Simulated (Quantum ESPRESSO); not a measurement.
Cs2O:

```
Cs O
1.0
     2.12800    1.22860    6.33000
    -2.12800    1.22860    6.33000
     0.00000   -2.45720    6.33000
Cs O
2 1
Direct
  0.74400 0.74400 0.74400
  0.25600 0.25600 0.25600
  0.00000 0.00000 0.00000
```

* Program: Quantum ESPRESSO 7.5
* Task: single point
* Functional: PBE
* Potentials or basis: SSSP 1.3 efficiency PBE
* Cutoff: 748 eV
* Density cutoff: 5987 eV
* k mesh: 7 × 7 × 7
* Occupations: fermi-dirac, width 0.05 eV
* Spin: no spin polarisation

On this cell: pressure 0.8 GPa; largest force under 0.003 eV/Å; band gap on the k mesh 1.17 eV, indirect (least direct gap 1.76 eV).

The same run follows on a disturbed copy (atoms moved at random, drawn with an rms of 0.05 Å):

```
Cs O
1.0
     2.12800    1.22860    6.33000
    -2.12800    1.22860    6.33000
     0.00000   -2.45720    6.33000
Cs O
2 1
Direct
  0.74733 0.74358 0.73995
  0.25772 0.26719 0.24554
  0.99625 0.00829 0.99987
```

**Question.** What changes?

**Answer.** The energy moves by +0.9 meV/atom; pressure 1.0 GPa; largest force 0.106 eV/Å; band gap on the k mesh 1.15 eV, indirect (least direct gap 1.77 eV).

Forces in eV/Å, atoms in the order of the input:
```
Cs  -0.033  0.006  0.101
Cs   0.006 -0.030 -0.016
O    0.027  0.024 -0.085
```

Stress tensor (GPa, compression positive):
```
 0.71  0.00 -0.07
 0.00  0.74  0.06
-0.07  0.06  1.42
```

Caveats: spin-orbit coupling is left out, which moves the levels of the heavy elements; an odd mesh through Γ misses points on the zone boundary, where band edges often lie.

Time and hardware: of two timed runs behind this (PBE single point; inputs of 3 atoms), the shorter took 2.8 min of wall time and the longer 9.9 min, on one thread of Arm Neoverse V1. Launch command: `OMP_NUM_THREADS=1 pw.x -in pw.in > pw.out`. The hosts were shared with other jobs, which can slow a run.
